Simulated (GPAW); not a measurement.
## YbPd in GPAW: convergence with plane-wave cutoff (eV)

The system is YbPd.

```
Yb Pd
1.0
     3.44700    0.00000    0.00000
     0.00000    3.44700    0.00000
     0.00000    0.00000    3.44700
Yb Pd
1 1
Direct
  0.50000 0.50000 0.50000
  0.00000 0.00000 0.00000
```

| Property | Result |
| --- | --- |
| Program | GPAW 26.7.0 |
| Task | convergence study |
| Functional | PBE |
| Potentials or basis | GPAW PAW data sets (gpaw-data 1.2.1) |
| Cutoff | 300 eV |
| Basis | pw |
| k mesh | 6 × 6 × 6 |
| Occupations | fermi-dirac, width 0.05 eV |
| Spin | collinear spin, ferromagnetic start |
| Starting moments | [1.0, 0.0] μB |

These are the settings of the first run; the series varies plane-wave cutoff (eV), with any setting tied to it.

Hardware: 1 thread of Arm Neoverse V2, with other jobs on the host.

```tsv
plane-wave cutoff (eV)	energy less the tightest run, at zero smearing (meV/atom)	pressure (GPa)	largest site moment (μB)	SCF cycles	CPU time (s)	peak memory (GiB)
300	313.32	0.88	0.21	19	28	0.16
350	202.71	0.95	0.20	18	31	0.16
400	109.09	1.60	0.20	18	34	0.17
500	24.40	4.36	0.19	18	51	0.18
600	17.44	4.78	0.19	18	55	0.2
700	8.63	4.62	0.19	18	86	0.23
800	3.39	4.89	0.19	18	90	0.24
1000	1.63	4.86	0.19	18	130	0.29
1200	0.00	4.95	0.19	18	160	0.32
```

Against the tightest run, the pressure stays within 0.1 GPa from 800 on; the largest site moment stays within 0.02 μB from 350 on. Not settled before the last step: the energy (to 1 meV/atom). The tightest run that finished is the yardstick and may itself not be fully converged.

Caveat, for the tightest run too: one-centre terms of the f shell are cut off. The state reached can hang on the start; a lower one may exist.
